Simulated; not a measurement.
Two states of Cr2As

```
Cr As
1.0
     3.64778    0.00000    0.00000
     0.00000    3.64778    0.00000
     0.00000    0.00000    6.44167
Cr As
4 2
Cartesian
  0.0000 0.0000 0.0000
  1.8239 1.8239 0.0000
  1.8239 0.0000 4.3481
  0.0000 1.8239 2.0935
  1.8239 0.0000 1.7715
  0.0000 1.8239 4.6702
```

The numbers come from plane-wave PAW DFT: r2SCAN, 500 eV, 7×7×4 Γ-centred k points, cold occupations (width 0.0127 eV). Nothing was relaxed.

State A: Cr1 along (0.00, 0.00, 1.00), Cr2 along (0.00, 0.00, -1.00), Cr3 along (0.00, 0.00, 1.00), Cr4 along (0.00, 0.00, -1.00) (non-collinear spin). State B: Cr1 along (0.00, 0.00, 1.00), Cr2 along (0.00, 0.00, 1.00), Cr3 along (0.00, 0.00, 1.00), Cr4 along (0.00, 0.00, 1.00) (non-collinear spin).

Task: Compare the two self-consistent states.

Result: State A is lower by 212.8 meV an atom at zero smearing.

```
state  free energy (meV/atom)  largest moment in a small sphere (μB)  net moment (μB/cell)  gap on mesh (eV)  pressure (GPa)  largest force (eV/Å)
    A                     0.0                                   2.99                  0.00             metal             7.8                  0.87
    B                   212.8                                   3.04                 10.19             metal             4.6                  0.72
```

Origin: a database entry at a rescaled volume.

Timing: of two timed runs behind this (inputs of 6 atoms), the shorter took 1.7 min of wall time and the longer 2.7 min, on 2 threads (processor not recorded). Launch command: `dft run input.yaml --threads 2 --pin off --max-ram 5120MiB --backend cpu --events-out ev --progress --plain --runs-dir out`. The program was a development build.
